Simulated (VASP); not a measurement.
# SiO₂: relaxation of the cell

SiO₂, P3_121 (no. 152), 9 atoms in the cell. LDA; PAW potentials Si, O (LDA set).

What the run is for: cell; Relaxation passes: 3.

## Input

INCAR.step1:
```
GGA = CA ; ISMEAR = 0
SIGMA = 0.03 ; LWAVE = F
LCHARG = F ; NSW = 80
PREC = Accurate ; LASPH = T
LREAL = F ; ALGO = Normal
EDIFF = 1E-7 ; NELM = 120
GGA_COMPAT = F ; IBRION = 2
ISIF = 3 ; EDIFFG = -0.002
NELMIN = 4 ; ENCUT = 840
EFERMI = MIDGAP ; KPAR = 8
POTIM = 0.5
```

INCAR.step4, as INCAR.step1 but for:
```
- NSW = 80
- IBRION = 2
- ISIF = 3
- EDIFFG = -0.002
- NELMIN = 4
- POTIM = 0.5
+ ISIF = 2
```

KPOINTS:
```
Automatic mesh
0
Gamma
  7 7 5
  0 0 0
```

POSCAR.step1:
```
SiO2
1.0
    4.9149661767      0.0000000000      0.0000000000
   -2.4574830884      4.2564855678      0.0000000000
    0.0000000000      0.0000000000      5.4313011400
Si O
3 6
Direct
    0.4689114100      0.0000000000      0.3333333333
    0.0000000000      0.4689114100      0.6666666667
    0.5310885900      0.5310885900      0.0000000000
    0.8558288200      0.5866057100      0.8817756867
    0.7307768900      0.1441711800      0.5484423533
    0.4133942900      0.2692231100      0.2151090200
    0.1441711800      0.7307768900      0.4515576467
    0.5866057100      0.8558288200      0.1182243133
    0.2692231100      0.4133942900      0.7848909800
```

Commands (each step's output is kept before the next begins):
```
cat potpaw_LDA.64/Si/POTCAR potpaw_LDA.64/O/POTCAR > POTCAR
cp INCAR.step1 INCAR
cp POSCAR.step1 POSCAR
mpirun -np 8 vasp_std > vasp.out
cp CONTCAR POSCAR
mpirun -np 8 vasp_std > vasp.out
cp CONTCAR POSCAR
mpirun -np 8 vasp_std > vasp.out
cp CONTCAR POSCAR
cp INCAR.step4 INCAR
mpirun -np 8 vasp_std > vasp.out
```

## Result

- Volume (A^3): 111.080
- Pressure left (GPa): -0.02
- Ionic steps: 43
- SCF steps in all: 273

Ionic steps, some left out (each pass sets up its plane waves anew for its first cell):

| Pass | Energy (eV) | Largest force (eV/A) | Volume (A^3/atom) | Pressure (GPa) | SCF steps |
|---|---|---|---|---|---|
| 1 | -77.97232 | 0.0453 | 12.6250 | -1.37 | 14 |
| 1 | -77.97559 | 0.0365 | 12.5448 | -0.03 | 7 |
| 1 | -77.97636 | 0.0693 | 12.5145 | -0.01 | 8 |
| 1 | -77.97664 | 0.0357 | 12.5005 | -0.02 | 6 |
| 1 | -77.97668 | 0.0280 | 12.5013 | -0.02 | 5 |
| 1 | -77.97702 | 0.0260 | 12.4911 | -0.01 | 6 |
| 1 | -77.97808 | 0.0195 | 12.4504 | 0.03 | 8 |
| 1 | -77.97882 | 0.0424 | 12.4001 | -0.39 | 8 |
| 1 | -77.97911 | 0.0060 | 12.3886 | -0.17 | 6 |
| 1 | -77.97923 | 0.0235 | 12.3567 | 0.06 | 6 |
| 1 | -77.97930 | 0.0023 | 12.3576 | -0.02 | 4 |
| 1 | -77.97931 | 0.0028 | 12.3519 | -0.00 | 5 |
| 1 | -77.97931 | 0.0036 | 12.3493 | 0.00 | 5 |
| 1 | -77.97931 | 0.0039 | 12.3481 | 0.01 | 5 |
| 1 | -77.97931 | 0.0084 | 12.3469 | -0.01 | 4 |
| 1 | -77.97932 | 0.0027 | 12.3450 | -0.01 | 5 |
| 1 | -77.97932 | 0.0024 | 12.3437 | -0.01 | 5 |
| 1 | -77.97932 | 0.0010 | 12.3423 | -0.01 | 4 |
| 2 | -77.97808 | 0.0010 | 12.3423 | -0.02 | 14 |
| 3 | -77.97808 | 0.0010 | 12.3423 | -0.02 | 14 |

The volume after each pass is 12.3423, 12.3423, 12.3423 A^3/atom.

VASP 6.6.1 took 816 s on 8 cores (Intel Xeon 6975P-C (Granite Rapids)), a shared host.
